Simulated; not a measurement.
Crystal: TlBr.

```
CELL_PARAMETERS angstrom
3.98000 0.00000 0.00000
0.00000 3.98000 0.00000
0.00000 0.00000 3.98000
ATOMIC_POSITIONS crystal
Tl 0.00000 0.00000 0.00000
Br 0.50000 0.50000 0.50000
```

| Item | Value |
| --- | --- |
| Program | unnamed code |
| Task | relaxation of cell and atoms |
| Functional | BLYP |
| Potentials or basis | built-in PAW |
| Cutoff | 420 eV (not typed: the program's choice for these potentials) |
| k mesh | 7 × 7 × 7 |
| Occupations | fermi-dirac, width 0.05 eV |
| Spin | no spin polarisation |

At the start: volume 31.52 Å³/atom.

Problem. How do energy, volume and symmetry change on relaxing?

Solution. It ends after 5 steps and the volume is 36.78 Å³/atom (+16.7 %); space group Pm-3m (No. 221, to 0.05 Å).

The path:
| step | energy change (eV) | largest force (eV/Å) | volume (Å³) |
| --- | --- | --- | --- |
| 1 | 0.0000 | 0.0000 | 63.04 |
| 2 | -0.0804 | 0.0000 | 68.69 |
| 3 | -0.0968 | 0.0000 | 72.28 |
| 4 | -0.0978 | 0.0000 | 73.57 |
| 5 | -0.0990 | 0.0000 | 73.57 |

Final structure:
```
Tl Br
1.0
     4.19018    0.00000    0.00000
     0.00000    4.19018    0.00000
     0.00000    0.00000    4.19018
Tl Br
1 1
Direct
  0.00000 0.00000 0.00000
  0.50000 0.50000 0.50000
```

Caveat: the volume moved by over 15 %; the plane-wave basis is chosen anew once the cell has moved, so the energies of steps on either side of that aren't comparable; the volume moved by +17 % from the deposited cell, more than functionals usually miss; the PAW data sets come from PBE, with cores solved anew for the run's functional, which leaves a small shift of forces and pressure.

The BLYP cell relaxation behind this (2 atoms in its input) took 6 s (wall time) on 2 threads of Intel Xeon at 2.5 GHz (Skylake/Cascade Lake), with a peak memory of 0.35 GiB. Launch command: `dft run input.yaml --threads 2 --pin off --max-ram 5632MiB --backend cpu --events-out ev --progress --plain --runs-dir out`. The host was shared, and the program was a development build.
